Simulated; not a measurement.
# Energy landscape near a Nb3Ru structure

Level of theory: DFT PBEsol, scalar-relativistic, plane waves, PAW.

Cutoff 420 eV; k points 10×10×10 on the computed 4-atom cell (Γ-centred); Gaussian smearing, width 0.10 eV; no spin polarisation.

Reference cell:

```
CELL_PARAMETERS angstrom
0.00000 3.23185 3.23185
3.23185 0.00000 3.23185
3.23185 3.23185 0.00000
ATOMIC_POSITIONS crystal
Nb 0.25000 0.25000 0.25000
Nb 0.75000 0.75000 0.75000
Nb 0.50000 0.50000 0.50000
Ru 0.00000 0.00000 0.00000
```

Each variant moves atoms of this cell by the vectors given, if any (Å), and then applies a symmetric strain (tensor components, Cartesian axes). The reference cell isn't relaxed at this level. Energies are per atom at zero smearing, counted from the lowest variant. Pressure is positive in compression.

1. no strain; moves: Nb1 (0.000, 0.045, 0.000)
2. no strain; moves: Nb2 (-0.190, 0.099, 0.070)
3. no strain; moves: Ru4 (0.000, 0.090, 0.000)

| variant | ΔE (meV/atom) | P (GPa) | largest force (eV/Å) | gap on mesh (eV) | space group |
| --- | --- | --- | --- | --- | --- |
| 1 | 0.0 | -7.71 | 0.48 | 0 | Imm2 |
| 2 | ? | ? | ? | ? | ? |
| 3 | 6.5 | -7.45 | 0.81 | 0 | I4mm |

Task: Give the withheld rows.

Result:
```tsv
variant	ΔE (meV/atom)	P (GPa)	largest force (eV/Å)	gap on mesh (eV)	space group
2	64.2	-5.88	2.33	0	P1
```

Time and hardware: 3 timed runs behind this (PBEsol single point; inputs of 4 atoms) needed 19 to 95 s of wall time each, on one thread (processor not recorded). Launch command: `dft run input.yaml --threads 1 --pin off --max-ram 1331MiB --backend cpu --events-out ev --progress --plain --runs-dir out`. The program was a development build.
